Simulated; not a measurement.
# CsIO$_{3}$: pressure against volume

CsIO$_{3}$, Pm-3m, a = 4.551 Å. The structure is a COD entry; whether it is the stable form wasn't checked. The program: PBE, PAW, 420 eV, Γ-centred 8×8×8 mesh on 5 atoms, Gaussian smearing 0.10 eV; no spin polarisation. Symmetry fixes shape and atoms, so the cell is only scaled; pressure is positive in compression.

```
V (Å³/atom) P (GPa)
     16.586        ?
     17.151     6.45
     17.717     3.84
     18.282     1.70
     18.847    -0.01
     19.413    -1.35
     19.978    -2.41
     20.732    -3.48
```

Task: Take V0 = 18.847 Å³/atom, count pressures from its P0 = -0.01 GPa, fit the third-order Birch–Murnaghan form to the other rows, and predict the missing pressure.

Result: With the Eulerian strain f = ½[(V0/V)^(2/3) − 1] and y = (P − P0)/[3f(1 + 2f)^(5/2)], the form is the line y = B0 + 1.5 B0 (B0′ − 4) f. Rows (f, y): 0.03244, 56.7; 0.02104, 55.0; 0.01025, 52.9; -0.00977, 48.0; -0.01905, 46.3; -0.03079, 44.0. Means f = 0.0006867, y = 50.483; Σ(Δf)² = 0.003004, ΣΔfΔy = 0.6250; the slope is their ratio. y = 50.34 + 208.1 f GPa, so B0 = 50.3 GPa and B0′ = 4 + 2 × (208.1)/(3 × 50.34) = 6.76. At V = 16.586, f = 0.04447, y = 59.59 and P = 9.83 GPa. The run gave 9.62 GPa, so the fit is 0.21 GPa too high, 1.6 % of the span of the series, against an rms of 0.02 GPa on the fitted rows. The row lies outside the fitted range. A fourth-order term fitted to the same rows gives P = 9.76 GPa at this row's volume (the line 9.83, the run 9.62), which recovers part of the miss.

Spin polarisation was left out, and a magnetic state may lie lower.

Symmetry holds off the tilts and polar distortions that many cubic perovskites undergo.

Wall-clock times with 5 atoms in the input, where recorded: PBE single point (7 runs), 4.8 to 5.4 s each; PBE cell relaxation, 35 s. They ran on one thread (processor not recorded). Each time covers all that its run computed. The program was a development build.
